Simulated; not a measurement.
**LaN under changes of volume**

One of the cells (18.666 Å³/atom); the others are scaled copies at fixed shape and fractional positions:

```xyz
4
Lattice="4.4585 0.0000 0.0000 0.0000 4.4585 0.0000 0.0000 0.0000 3.7561" Properties=species:S:1:pos:R:3 pbc="T T T"
La    0.0000    2.2292    2.7739
La    2.2292    0.0000    0.9822
N     0.0000    0.0000    0.0000
N     2.2292    2.2292    0.0000
```

The cell comes from a database or a generator and needn't be the stable form of this composition.

```yaml
Program: an electronic-structure code
Functional: LDA
Potentials_or_basis: built-in PAW
Cutoff: "420 eV (not typed: the program's choice for these potentials)"
k_mesh: 6 × 6 × 7
Occupations: fermi-dirac, width 0.05 eV
Spin: no spin polarisation
```

```csv
volume (Å³/atom),energy over the lowest point (meV/atom),pressure (GPa),gap on the mesh (eV),largest force (eV/Å)
17.546,0.00,0.3,1.62,0.526
17.919,2.44,-2.3,1.62,0.249
18.293,10.52,-4.6,1.62,0.007
18.666,23.69,-6.7,1.63,0.245
19.039,41.41,-8.5,1.57,0.465
19.413,?,?,?,?
19.786,88.68,-11.7,1.41,0.858
```

What does the run at 19.413 Å³/atom give?

Energy over the lowest point 63.21 meV/atom; pressure -10.2 GPa; gap on the mesh 1.49 eV; largest force 0.669 eV/Å.

Worked out: A Birch-Murnaghan fit of order 3 (a polynomial in V^(-2/3)) to the other rows has its minimum at 17.58 Å³/atom with B0 = V·E''(V) = 126 GPa and B' = 4.2 at fixed shape and positions, which overstates the stiffness. It gives 63.24 meV/atom at 19.413 Å³/atom, against the run's 63.21, and -dE/dV = -10.2 GPa, against -10.2. A parabola through the other rows of the gap, of slope -3.96 eV per unit of ln V there, gives 1.50 eV, against the run's 1.49.

Energies are extrapolated to zero smearing.

Caveats: odd divisions of the mesh miss points on the zone boundary, where band edges often lie, so the gap on the mesh can be too wide; spin-orbit coupling is left out, which moves the levels of the heavy elements; the PAW data sets come from PBE, with cores solved anew for the run's functional, which leaves a small shift of forces and pressure.

A mesh can miss the band edges.

Time and hardware: 7 timed runs behind this (LDA single point; inputs of 4 atoms) needed 3.2 to 6.5 s of wall time each (median 5.2 s), on one thread of Intel Xeon at 2.3 GHz. Launch command: `dft run input.yaml --threads 1 --pin off --max-ram 3584MiB --backend cpu --events-out ev --progress --plain --runs-dir out`. The hosts were shared with other jobs. The program was a development build.
